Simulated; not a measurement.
# WO3 (P4/nmm): notebook

One crystal, WO3, is run at these levels: BLYP+D4, PBE; tasks: relaxation of cell and atoms, single point.

Everything below comes from runs of the program. Logs are shortened: lines on timing, memory, paths and dates and some standing lists are left out, and cuts for length are marked.

## 1. The crystal as given

The structure is tetragonal, space group P4/nmm (No. 129). The conventional cell has a = 5.303 Å, b = 5.303 Å, c = 3.935 Å, α = 90.00°, β = 90.00°, γ = 90.00°. W (site symmetry 4mm) is surrounded by 5 O at 1.73 to 1.89 Å. O (site symmetry 4mm) is surrounded by 1 W at 1.73 Å. O (site symmetry 2/m) is surrounded by 2 W at 1.89 Å.

## 2. Relaxation of cell and atoms, BLYP+D4

Input file input.yaml:

```yaml
crystal:
  lattice:
    - [5.3031, 0.0, 0.0]
    - [0.0, 5.3031, 0.0]
    - [0.0, 0.0, 3.9348]
  atoms:
    - { symbol: W, position: [0.0, 0.5, 0.0664] }
    - { symbol: W, position: [0.5, 0.0, 0.9336] }
    - { symbol: O, position: [0.0, 0.5, 0.506] }
    - { symbol: O, position: [0.5, 0.0, 0.494] }
    - { symbol: O, position: [0.25, 0.25, 0.0] }
    - { symbol: O, position: [0.75, 0.25, 0.0] }
    - { symbol: O, position: [0.75, 0.75, 0.0] }
    - { symbol: O, position: [0.25, 0.75, 0.0] }
hamiltonian:
  xc: blyp
  pseudopotentials: { kind: paw }
  dispersion: d4
kpoints:
  mp_grid: { grid: [5, 5, 7] }
scf:
  occupations: { method: fermi_dirac, width: 0.05 }
output:
  forces: true
  stress: true
  eigenvalues: true
relax:
  f_tol: 0.01
  max_steps: 40
  cell: { stress_tol: 0.05 }
```

Potentials or basis: built-in PAW.

The run is started by

```sh
dft run input.yaml --threads 4 --pin off --max-ram 11264MiB --backend cpu --events-out ev --progress --plain --runs-dir out
```

What it wrote:

```text
Warning: RAYON_NUM_THREADS=4 ignored (pool sized by the plan → 4); use --threads N
Engine: dft, aarch64-unknown-linux-gnu
Pseudopotentials: kind: paw
Pseudopotential: W, paw, valence charge 14, recommended cutoff 420 eV (normal), W.paw
Pseudopotential: O, paw, valence charge 6, recommended cutoff 420 eV (normal), O.paw
Functional definition: BLYP
  parameter beta = 0.0042
  parameter a = 0.04918
  parameter b = 0.132
  parameter c = 0.2533
  parameter d = 0.349
  exchange = b88_x(beta = beta)
  correlation = lyp_c(a = a, b = b, c = c, d = d)
Crystal: 8 atoms, lattice volume = 110.658 Å³
Basis set: ecut = 420 eV, 2141 PW (Γ), exchange–correlation on 72×72×54 points (8 copies of the dense FFT grid, shifted against one another)
Bands: 40, of which v1, the nominal top of the filled ones, is band 32 counted from 1 (31 counted from 0)
Symmetry: 16 space group operations
Space group: P4/nmm (ITA 129), of the structure as read, at distance tolerance 4.8e-5 Å
k-points: 24 of 175
Non-local potential: W, projectors of the file, l = 0: 3, l = 1: 2, l = 2: 2, l = 3: 1
Non-local potential: O, projectors of the file, l = 0: 2, l = 1: 2, l = 2: 1
PAW form: soft (Blöchl's): semilocal exchange-correlation on the pseudo side does not see the compensation charge
PAW frozen core: W, regenerated for the run's functional, and the local potential with it (the file was generated under x = pbe(κ = 0.804, μ = 0.2195149727645171), c = pbe(β = 0.06672455060314922))
PAW frozen core: O, regenerated for the run's functional, and the local potential with it (the file was generated under x = pbe(κ = 0.804, μ = 0.2195149727645171), c = pbe(β = 0.06672455060314922))
PAW one-centre angular grid: W, 590 points (default); XC on 64 Gauss nodes
PAW one-centre angular grid: O, 110 points (default); XC on 64 Gauss nodes
Initial density: superposition of atomic densities (neutral atoms: chi_scale 0, normalization atom), corrected by the library's trained network
Initial wavefunctions: pseudopotential atomic-orbital guess
Functional: x = b88, c = lyp
SCF iter   1: F=—  HF=-24240.617358 eV  |F-HF|=—  |Δ(HF+E_count)|=         —  Δρ=2.05e-2  dr2=3.48e-1  ethr=1.77e-3  ⟨swp⟩=6.0  Hψ=3882  notcnv=0  defer=2
preconditioner: auto → Resta (q_TF=auto, 2.490 Å⁻¹)  ε∞=5.4  [insulator: Δε(μ)=0.977 eV  Ē_g=11.658 eV  σ=0.050 eV  W_gap=1.00  n_scr=30 (ndim 8)  ℏωp=24.5 eV  f_vac=0.199  D(μ)=0.00/eV (n_scr^D=0)  ε∞_Penn≈5.4]
SCF iter   2: F=—  HF=-24240.547227 eV  |F-HF|=—  |Δ(HF+E_count)|=   7.01e-2  Δρ=6.65e-3  dr2=5.09e-2  ethr=5.44e-4  ⟨swp⟩=2.0  Hψ=1757  notcnv=0  defer=42
SCF iter   3: F=—  HF=-24240.537354 eV  |F-HF|=—  |Δ(HF+E_count)|=   9.87e-3  Δρ=1.53e-3  dr2=1.44e-3  ethr=7.95e-5  ⟨swp⟩=2.0  Hψ=1508  notcnv=0  defer=42
SCF iter   4: F=—  HF=-24240.537335 eV  |F-HF|=—  |Δ(HF+E_count)|=   1.96e-5  Δρ=6.66e-4  dr2=3.09e-4  ethr=2.25e-6  ⟨swp⟩=2.1  Hψ=1650  notcnv=0  defer=42
SCF iter   5: F=—  HF=-24240.537304 eV  |F-HF|=—  |Δ(HF+E_count)|=   3.08e-5  Δρ=1.70e-4  dr2=2.73e-5  ethr=4.83e-7  ⟨swp⟩=2.0  Hψ=1433  notcnv=0  defer=42
SCF iter   6: F=—  HF=-24240.538007 eV  |F-HF|=—  |Δ(HF+E_count)|=   7.03e-4  Δρ=3.57e-5  dr2=1.24e-6  ethr=4.26e-8  ⟨swp⟩=2.1  Hψ=1528  notcnv=0  defer=42
SCF iter   7: F=—  HF=-24240.538007 eV  |F-HF|=—  |Δ(HF+E_count)|=   3.96e-7  Δρ=8.51e-6  dr2=1.01e-7  ethr=1.94e-9  ⟨swp⟩=2.1  Hψ=1280  notcnv=0  defer=42
SCF iter   8: F=-24240.538007 eV  HF=-24240.538007 eV  |F-HF|=7.13e-10  |Δ(HF+E_count)|=   4.44e-8  Δρ=1.84e-6  dr2=5.62e-9  ethr=1.56e-10  ⟨swp⟩=9.9  Hψ=3619  notcnv=0
SCF 1 converged in 8 iterations: F = -24240.538007 eV  dr2 = 5.62e-9
relax step   1: F+E_penalty+E_count = -24240.53800722 eV  Δ(F+E_penalty+E_count) = +0.000e0 eV  max|allowed force component| = 1.351e0 eV/Å  Δτ_max = 0.0000 Å  P = +7.780 GPa  Ω = 110.658 Å³  (8 SCF iters, dr2 threshold 1.00e-7 eV, accepted)
Crystal: 8 atoms, lattice volume = 114.119 Å³
Basis set: ecut = 420 eV, 2189 PW (Γ), exchange–correlation on 72×72×54 points (8 copies of the dense FFT grid, shifted against one another)
Initial density: handed on by an earlier stage of this run
Initial wavefunctions: those handed on with the density
iter 1 solved again at ethr=8.74e-5 eV; its pass at ethr=3.10e-3 eV (dr2=5.60e-2 eV) is discarded
SCF iter   1: F=—  HF=-24240.632021 eV  |F-HF|=—  |Δ(HF+E_count)|=         —  Δρ=7.95e-3  dr2=5.77e-2  ethr=8.74e-5  ⟨swp⟩=1.2  Hψ=4647  notcnv=0
[... 76 lines left out ...]
SCF iter   1: F=—  HF=-24240.633565 eV  |F-HF|=—  |Δ(HF+E_count)|=         —  Δρ=4.93e-5  dr2=1.56e-7  ethr=3.26e-8  ⟨swp⟩=4.2  Hψ=7009  notcnv=0
preconditioner: auto → Resta (q_TF=auto, 2.478 Å⁻¹)  ε∞=5.6  [insulator: Δε(μ)=0.645 eV  Ē_g=11.201 eV  σ=0.050 eV  W_gap=1.00  n_scr=30 (ndim 8)  ℏωp=24.1 eV  f_vac=0.203  D(μ)=0.00/eV (n_scr^D=0)  ε∞_Penn≈5.6]
SCF iter   2: F=—  HF=-24240.634422 eV  |F-HF|=—  |Δ(HF+E_count)|=   8.57e-4  Δρ=2.50e-5  dr2=7.45e-8  ethr=2.44e-10  ⟨swp⟩=3.0  Hψ=2116  notcnv=0
SCF iter   3: F=—  HF=-24240.634450 eV  |F-HF|=—  |Δ(HF+E_count)|=   2.76e-5  Δρ=1.13e-5  dr2=2.96e-8  ethr=1.16e-10  ⟨swp⟩=2.0  Hψ=1472  notcnv=0
SCF iter   4: F=—  HF=-24240.634456 eV  |F-HF|=—  |Δ(HF+E_count)|=   5.76e-6  Δρ=3.14e-6  dr2=3.51e-9  ethr=4.62e-11  ⟨swp⟩=2.0  Hψ=1321  notcnv=0
SCF iter   5: F=—  HF=-24240.634456 eV  |F-HF|=—  |Δ(HF+E_count)|=   4.71e-7  Δρ=9.04e-7  dr2=8.24e-10  ethr=5.49e-12  ⟨swp⟩=2.5  Hψ=1379  notcnv=0
SCF iter   6: F=—  HF=-24240.634456 eV  |F-HF|=—  |Δ(HF+E_count)|=   2.45e-8  Δρ=7.46e-7  dr2=6.04e-10  ethr=1.29e-12  ⟨swp⟩=2.0  Hψ=1515  notcnv=0
SCF iter   7: F=-24240.634456 eV  HF=-24240.634456 eV  |F-HF|=2.33e-10  |Δ(HF+E_count)|=   1.44e-9  Δρ=1.07e-7  dr2=6.74e-12  ethr=1.00e-12  ⟨swp⟩=3.5  Hψ=3810  notcnv=0
SCF 9 converged in 7 iterations: F = -24240.634456 eV  dr2 = 6.74e-12
relax step   9: F+E_penalty+E_count = -24240.63445628 eV  Δ(F+E_penalty+E_count) = -1.001e-3 eV  max|allowed force component| = 7.285e-4 eV/Å  Δτ_max = 0.0000 Å  P = +0.017 GPa  Ω = 113.881 Å³  stress off target by 3.20e-2 GPa  SCF on the basis re-selected at this cell (its energy is not comparable with the rows above)  (7 SCF iters)
basis re-selected at this cell: Δ(F+E_penalty+E_count) = -1.001e-3 eV, ΔP = +0.006 GPa vs the last step (what re-selecting the basis moved, of the pressure what is left beyond the Pulay correction that the steps carried, after the strain that the cell walked since its last selection, with what the two solves' SCF thresholds leave and, on support functions, any second-order correction that the steps lacked; it is no measure of the basis error at this ecutwfc). This SCF's stress stands 3.20e-2 GPa from its target on what of the cell is left free (relax.cell.stress_tol is 5.00e-2 GPa) and its largest allowed force component is 7.28e-4 eV/Å (relax.f_tol is 1.00e-2 eV/Å): within both
SCF converged after 7 iterations
Free energy (F): -24240.634456 eV
Harris-Foulkes:  -24240.634456 eV  (|F-HF|=2.33e-10)
Internal energy: -24240.634360 eV  (E = F + TS)
E sigma→0 (E₀):  -24240.634408 eV
Entropy (-TS):   -0.000096 eV (-0.012 meV/atom)
Fermi energy:    6.397534 eV
--- Per-component energies (eV) ---
  E_band       = -703.719086
  E_kinetic    = 1938.197128
  E_local      = -5515.422941  (includes V_loc(G=0)·N_el)
  E_nonlocal   = 287.374175
  E_hartree    = 2033.639428
  E_xc         = -958.705499
  E_vxc        = -1017.137622  (∫ρ·V_xc dr)
  E_paw        = -18144.512450  (= ΣΔE_a)
  E_vpaw       = -464.023673  (= ΣTr[D̂ρ^β])
  E_aug_tail   = 0.014985  (compensation charges beyond the density's cutoff)
  E_ewald      = -3878.817702
  E_disp       = -2.798024  (pairwise vdW)
  E_core_change = 0.396540  (= ΣΔE_core)
  E_smearing   = -0.000096  (= −TS)
  E_closure    = -0.000000  (closes the sum)
  Σ components = -24240.634456   (vs F -24240.634456, Δ=0.00e0)
--- Forces (eV/Å), atoms counted from 1 ---
  atom   1  W      0.00000000     0.00000000    -0.00072849
  atom   2  W      0.00000000     0.00000000     0.00072849
  atom   3  O      0.00000000     0.00000000     0.00047552
  atom   4  O      0.00000000     0.00000000    -0.00047552
  atom   5  O     -0.00000000     0.00000000     0.00000000
  atom   6  O     -0.00000000    -0.00000000    -0.00000000
  atom   7  O     -0.00000000    -0.00000000    -0.00000000
  atom   8  O     -0.00000000     0.00000000    -0.00000000
  max |Σ_I F_I| component: 1.18e-29 eV/Å
--- Stress (GPa, compression-positive) ---
        0.009722       0.000000       0.000000
        0.000000       0.009722       0.000000
        0.000000       0.000000       0.031985
  P = ⅓ Tr σ = 0.0171 GPa (0.171 kbar)
--- Band table (eV; the first three rows and the last of 24) ---
  k-point 0: bands = ["-68.8196", "-68.8192", "-33.0878", "-33.0840", "-33.0432", "-33.0432", "-32.9796", "-32.9796", "-12.2398", "-11.5017", "-11.4422", "-11.3130", "-10.3435", "-10.3435", "-0.9182", "-0.6318", "0.6366", "2.1030", "2.1030", "2.8425", "3.2125", "3.2125", "3.4095", "3.4095", "3.4820", "4.4947", "4.4947", "4.5517", "4.8915", "4.9583", "4.9583", "6.0650", "6.7154", "7.6454", "7.6454", "10.7725", "10.8664", "10.8664", "11.2839", "11.3884"]
  k-point 1: bands = ["-68.8196", "-68.8192", "-33.0952", "-33.0913", "-33.0428", "-33.0428", "-32.9792", "-32.9792", "-12.1770", "-11.4395", "-11.3402", "-11.2122", "-10.3403", "-10.3403", "-0.9184", "-0.6319", "0.6507", "1.7011", "1.7011", "2.1392", "2.6783", "3.1398", "3.1398", "3.4901", "3.4901", "4.3035", "4.6926", "4.6926", "4.8522", "4.9579", "4.9579", "6.0652", "6.7178", "8.0971", "8.0971", "10.9405", "10.9405", "11.2824", "11.3883", "11.6183"]
  k-point 2: bands = ["-68.8195", "-68.8191", "-33.1118", "-33.1076", "-33.0419", "-33.0419", "-32.9785", "-32.9785", "-12.0683", "-11.4335", "-10.9553", "-10.9145", "-10.3333", "-10.3333", "-0.9177", "-0.6336", "0.6833", "0.7527", "1.1012", "1.1209", "1.1209", "2.9394", "2.9394", "3.3678", "3.3678", "4.0296", "4.7643", "4.9389", "4.9389", "5.2953", "5.2953", "6.0684", "6.7226", "9.0042", "9.0042", "11.1675", "11.1675", "11.2791", "11.3877", "12.7892"]
  k-point 23: bands = ["-68.8193", "-68.8193", "-33.1231", "-33.1227", "-33.0446", "-33.0385", "-32.9808", "-32.9748", "-11.7066", "-11.5867", "-10.6133", "-10.6048", "-10.5076", "-10.3623", "-0.7982", "-0.4798", "-0.1378", "-0.1064", "0.7294", "0.8379", "2.2567", "2.4593", "2.7140", "2.7752", "3.1748", "3.6983", "4.1786", "4.3127", "4.5213", "4.6162", "5.6220", "5.6767", "9.7037", "9.7405", "9.8237", "10.0761", "11.1903", "11.4224", "12.5998", "13.2238"]
--- Relaxed structure (7 steps of the walk, 7 accepted, 2 SCFs on fresh bases) ---
  F+E_penalty+E_count = -24240.63445628 eV   max|allowed force component| = 7.285e-4 eV/Å   (the final SCF, on the basis selected at the relaxed cell)
  cell:  # Å, volume = 113.8811 Å³
    - [5.348049689997022, -5.052501885248563e-34, 0.0]
    - [-4.91954130932097e-34, 5.348049689997022, 0.0]
    - [0.0, 0.0, 3.9816281758003624]
  atoms:
    - { symbol: W, position: [-7.740427812169158e-36, 0.5, 0.06774712409948122] }
    - { symbol: W, position: [0.5, 6.117863906525471e-37, 0.9322528759005189] }
    - { symbol: O, position: [1.3184440042033847e-35, 0.5, 0.5101318717696072] }
    - { symbol: O, position: [0.5, 2.8106708092298085e-36, 0.48986812823039294] }
    - { symbol: O, position: [0.25, 0.25, 6.8885468923802e-20] }
    - { symbol: O, position: [0.75, 0.25, 6.888546892380199e-20] }
    - { symbol: O, position: [0.75, 0.75, 6.8885468923802e-20] }
    - { symbol: O, position: [0.25, 0.75, 6.888546892380199e-20] }
```

Run time: 17 s. Hardware: 4 threads of Arm Neoverse V1, shared host; peak memory 0.47 GiB.

What came out:

```
Free energy                            : -24240.6345 eV
Relaxed volume                         : 14.24 Å³/atom
Relaxed cell                           : a = 5.348 Å, b = 5.348 Å, c = 3.982 Å, α = 90.00°, β = 90.00°, γ = 90.00°
Space group after relaxing (to 0.05 Å) : P4/nmm (No. 129)
Energy gained by relaxing              : 12.1 meV/atom
Ionic steps                            : 9
Pressure after relaxing                : 0.0 GPa
Band gap on the k mesh                 : 0.64 eV, indirect (least direct gap 0.65 eV)
```

The path:
```
step  energy change (eV)  largest force (eV/Å)  volume (Å³)
   1              0.0000                1.3506       110.66
   2             -0.0758                0.1356       114.12
   3             -0.0779                0.0802       113.86
   4             -0.0784                0.0570       113.80
   5             -0.0793                0.0130       113.66
   6             -0.0791                0.0016       113.69
   7             -0.0962                0.0020       113.69
   8             -0.0954                0.0007       113.88
   9             -0.0964                0.0007       113.88
```

Final structure:
```xyz
8
Lattice="5.3480 0.0000 0.0000 0.0000 5.3480 0.0000 0.0000 0.0000 3.9816" Properties=species:S:1:pos:R:3 pbc="T T T"
W     0.0000    2.6740    0.2697
W     2.6740    0.0000    3.7119
O     0.0000    2.6740    2.0312
O     2.6740    0.0000    1.9505
O     1.3370    1.3370    0.0000
O     4.0110    1.3370    0.0000
O     4.0110    4.0110    0.0000
O     1.3370    4.0110    0.0000
```

Caveat: odd divisions of the mesh miss points on the zone boundary, where band edges often lie, so the gap on the mesh can be too wide; the plane-wave basis is chosen anew once the cell has moved, so the energies of steps on either side of that aren't comparable; the pressure holds a Pulay correction of +0.7 GPa for the finite cutoff; spin-orbit coupling is left out, which moves the levels of the heavy elements; the PAW data sets come from PBE, with cores solved anew for the run's functional, which leaves a small shift of forces and pressure. A k mesh can miss the band edges.

## 3. Single point, PBE

input.yaml, as its differences from that of step 2:

```diff
@@ -15,5 +15,4 @@
 hamiltonian:
-  xc: blyp
+  xc: pbe
   pseudopotentials: { kind: paw }
-  dispersion: d4
 kpoints:
@@ -21,3 +20,3 @@
 scf:
-  occupations: { method: fermi_dirac, width: 0.05 }
+  occupations: { method: gaussian, width: 0.015 }
 output:
@@ -26,5 +25 @@
   eigenvalues: true
-relax:
-  f_tol: 0.01
-  max_steps: 40
-  cell: { stress_tol: 0.05 }
```

Potentials or basis: built-in PAW.

The run is started by

```sh
dft run input.yaml --threads 4 --pin off --max-ram 11264MiB --backend cpu --events-out ev --progress --plain --runs-dir out
```

What it wrote:

```text
Warning: RAYON_NUM_THREADS=4 ignored (pool sized by the plan → 4); use --threads N
Engine: dft, aarch64-unknown-linux-gnu
Pseudopotentials: kind: paw
Pseudopotential: W, paw, valence charge 14, recommended cutoff 420 eV (normal), W.paw
[... 67 lines left out ...]
  P = ⅓ Tr σ = 7.6345 GPa (76.345 kbar)
--- Band table (eV; the first three rows and the last of 24) ---
  k-point 0: bands = ["-68.4852", "-68.4847", "-32.8921", "-32.8876", "-32.8002", "-32.8002", "-32.7257", "-32.7257", "-12.3522", "-11.6414", "-11.5258", "-11.4350", "-10.3071", "-10.3071", "-0.9976", "-0.6804", "0.5411", "2.0859", "2.0859", "2.9267", "3.2194", "3.2194", "3.3091", "3.3091", "3.5796", "4.5462", "4.5462", "4.6131", "4.9603", "5.0490", "5.0490", "6.1884", "6.8465", "7.8507", "7.8507", "11.2015", "11.2359", "11.2359", "11.6813"]
  k-point 1: bands = ["-68.4852", "-68.4847", "-32.9012", "-32.8965", "-32.7997", "-32.7997", "-32.7252", "-32.7252", "-12.2807", "-11.5229", "-11.4637", "-11.3261", "-10.3037", "-10.3037", "-0.9971", "-0.6809", "0.5564", "1.6324", "1.6324", "2.1785", "2.7495", "3.1301", "3.1301", "3.4522", "3.4522", "4.3542", "4.7473", "4.7473", "4.9168", "5.0491", "5.0491", "6.1901", "6.8494", "8.3270", "8.3270", "11.3168", "11.3168", "11.6800", "11.8072"]
  k-point 2: bands = ["-68.4851", "-68.4846", "-32.9214", "-32.9164", "-32.7986", "-32.7986", "-32.7243", "-32.7243", "-12.1607", "-11.5162", "-11.0370", "-10.9961", "-10.2961", "-10.2961", "-0.9966", "-0.6875", "0.5909", "0.7101", "1.0087", "1.0087", "1.0907", "2.8433", "2.8433", "3.4419", "3.4419", "4.0743", "4.8210", "5.0358", "5.0358", "5.3551", "5.3551", "6.1926", "6.8554", "9.2946", "9.2946", "11.5666", "11.5666", "11.6766", "11.8063"]
  k-point 23: bands = ["-68.4848", "-68.4848", "-32.9351", "-32.9346", "-32.8017", "-32.7946", "-32.7269", "-32.7199", "-11.7899", "-11.6617", "-10.6533", "-10.6455", "-10.4907", "-10.3270", "-0.8715", "-0.5484", "-0.2282", "-0.1805", "0.5909", "0.7050", "2.2189", "2.3446", "2.6417", "2.7064", "3.3055", "3.8496", "4.2151", "4.3592", "4.5724", "4.6583", "5.6917", "5.7496", "10.0298", "10.0626", "10.1775", "10.3969", "11.6045", "11.8496", "13.0736"]
```

Wall time 1.8 s (4 threads of Arm Neoverse V1, shared host); peak memory 0.45 GiB.

Results:

- Free energy: -24176.6869 eV
- Pressure: 7.6 GPa
- Largest force: 1.060 eV/Å
- Band gap on the k mesh: 0.65 eV, indirect (least direct gap 0.66 eV)

Forces on the atoms (eV/Å):
```
W    0.000  0.000 -0.737
W    0.000  0.000  0.737
O    0.000  0.000  1.060
O    0.000  0.000 -1.060
O    0.000  0.000  0.000
O    0.000  0.000  0.000
O    0.000  0.000  0.000
O    0.000  0.000  0.000
```

Caveat: odd divisions of the mesh miss points on the zone boundary, where band edges often lie, so the gap on the mesh can be too wide; the pressure holds a Pulay correction of +0.6 GPa for the finite cutoff; spin-orbit coupling is left out, which moves the levels of the heavy elements; the cell was measured hot, at 1200 K; forces of over 1 eV/Å show positions far from the minimum, so gaps and moduli don't describe the material at rest.
